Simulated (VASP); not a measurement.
Here is a VASP 6.6.1 calculation.

INCAR

```
ALGO     = Fast           # electronic algorithm
EDIFF    = 1E-7           # SCF threshold, eV
EDIFFG   = -0.01          # ionic threshold
ENCUT    = 600            # plane-wave cutoff, eV
GGA      = RP             # functional
IBRION   = 2              # ionic algorithm
ISIF     = 3              # what is computed and relaxed
ISMEAR   = -1             # smearing method
IVDW     = 13             # dispersion correction
LASPH    = T              # aspherical terms in the spheres
LCHARG   = F              # write CHGCAR
LREAL    = F              # projectors in reciprocal space
LWAVE    = F              # write WAVECAR
NELM     = 60             # most SCF steps
NSW      = 60             # ionic steps
PREC     = Accurate       # precision mode
SIGMA    = 0.05           # smearing width, eV
```

KPOINTS

```
k-points
0
Gamma
  8 8 8
```

File POSCAR:

```
LaP
1.0
    0.0000000000      3.0125000000      3.0125000000
    3.0125000000      0.0000000000      3.0125000000
    3.0125000000      3.0125000000      0.0000000000
La P
1 1
Direct
    0.0000000000      0.0000000000      0.0000000000
    0.5000000000      0.5000000000      0.5000000000
```

Potentials or basis: VASP PAW PBE potentials, release 64 (La, P).

Launch:

```sh
$ cat potpaw_PBE.64/La/POTCAR potpaw_PBE.64/P/POTCAR > POTCAR
$ mpirun -np 1 vasp_std > vasp.out
```

Q: Predict the dispersion energy per atom.

A: -0.590 eV.

Q: What does it give for the relaxed cell?

A: a = 4.242 Å, b = 4.242 Å, c = 4.242 Å, α = 60.00°, β = 60.00°, γ = 60.00°.

Step by step:
| step | energy change (eV) | largest force (eV/Å) | pressure (GPa) | volume (Å³) |
| --- | --- | --- | --- | --- |
| 1 | 0.0000 | 0.0000 | -0.91 | 54.68 |
| 2 | -0.0008 | 0.0000 | 0.72 | 53.46 |
| 3 | -0.0020 | 0.0000 | 0.00 | 53.98 |

Caveat: the PAW data sets were made with another functional, which shifts forces and pressure a little; pairwise dispersion overbinds metals, which lowers pressure and volume. The run has no spin-orbit coupling, so splittings on La are missing.

Time and hardware: the RPBE+D4 cell relaxation behind this (2 atoms in its input) took 1.7 min on one MPI rank of Intel Xeon 6975P-C (Granite Rapids). The host was shared with other jobs.
